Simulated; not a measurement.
# How the vibrations of Mo change with volume

Method: DFT LDA, scalar-relativistic, plane waves, PAW. Settings: 420 eV plane-wave cutoff, Γ-centred 20×20×20 mesh, Fermi-Dirac smearing of 0.15 eV. No spin polarisation. Phonons by linear response, acoustic sum rule imposed.

The cell, relaxed at this level:
```yaml
crystal:
  lattice:
    - [-1.55595, 1.55595, 1.55595]
    - [1.55595, -1.55595, 1.55595]
    - [1.55595, 1.55595, -1.55595]
  atoms:
    - { symbol: Mo, position: [0.00000, 0.00000, 0.00000] }
```

In a metal, frequencies depend on the k mesh and the smearing, soft modes most.

Cells at 0.98 and 1.02 times the equilibrium volume were relaxed in shape and atoms as far as symmetry leaves them free; γ = −d ln ν / d ln V, modes matched by rank. Linear response on a 2×2×2 q mesh; q in fractions of the reciprocal vectors.

(1) Give the frequencies (cm⁻¹) at the three volumes and the mode Grüneisen parameters.

(2) What pressures hold the two strained cells, and what bulk modulus follows?

Results:

(1)
```tsv
q	0.98 V	V	1.02 V	γ	degeneracy
0.00 0.00 -0.50	162	155	148	2.28	1
0.00 0.00 -0.50	199	196	192	0.89	1
0.00 0.00 -0.50	285	272	260	2.28	1
-0.50 -0.50 -0.50	189	180	170	2.58	3
```

(2) 6.14 GPa at 0.98 V and -5.54 GPa at 1.02 V, so B = −dP/d ln V ≈ 292 GPa.

Cost: 6 runs of about 3.9 core-minutes in all, on Intel Xeon Processor @ 2.70GHz (shared hosts).